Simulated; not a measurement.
Write the native input for the program that does the following.

```
Task                : phonons
Functional          : PBEsol
Potentials or basis : built-in PAW
Cutoff              : 420 eV (not typed: the program's choice for these potentials)
k mesh              : 5 × 5 × 4
Occupations         : fermi-dirac, width 0.05 eV
Spin                : no spin polarisation
```

Crystal: Te2Au.

```
Au Te
1.0
     3.59735   -2.20730    0.00000
     3.59735    2.20730    0.00000
    -0.00336    0.00000    5.07030
Au Te
1 2
Direct
  0.00000 0.00000 0.00000
  0.31065 0.31065 0.71167
  0.68935 0.68935 0.28833
```

The input as run:

input.yaml

```yaml
crystal:
  lattice:
    - [3.59735, -2.2073, 0.0]
    - [3.59735, 2.2073, 0.0]
    - [-0.0033627501, 0.0, 5.0702988849]
  atoms:
    - { symbol: Au, position: [0.0, 0.0, 0.0] }
    - { symbol: Te, position: [0.31065, 0.31065, 0.71167] }
    - { symbol: Te, position: [0.68935, 0.68935, 0.28833] }
hamiltonian:
  xc: pbesol
  pseudopotentials: { kind: paw }
kpoints:
  mp_grid: { grid: [5, 5, 4] }
scf:
  occupations: { method: fermi_dirac, width: 0.05 }
phonons:
  method: dfpt
```

Potentials or basis: built-in PAW.

The run is started by

```sh
$ dft run input.yaml --threads 2 --pin off --max-ram 5632MiB --backend cpu --events-out ev --progress --plain --runs-dir out
```

It gave:

The band gap on the k mesh is none (metal or under the smearing width). The highest phonon frequency at Γ is 163 cm⁻¹ and the most unstable mode is 50i cm⁻¹.

Caveat: some modes are imaginary.

Wall time 9.9 s on 2 threads of AMD EPYC 9R45 96-Core Processor (Zen 5), on a shared host, peak memory 0.67 GiB.
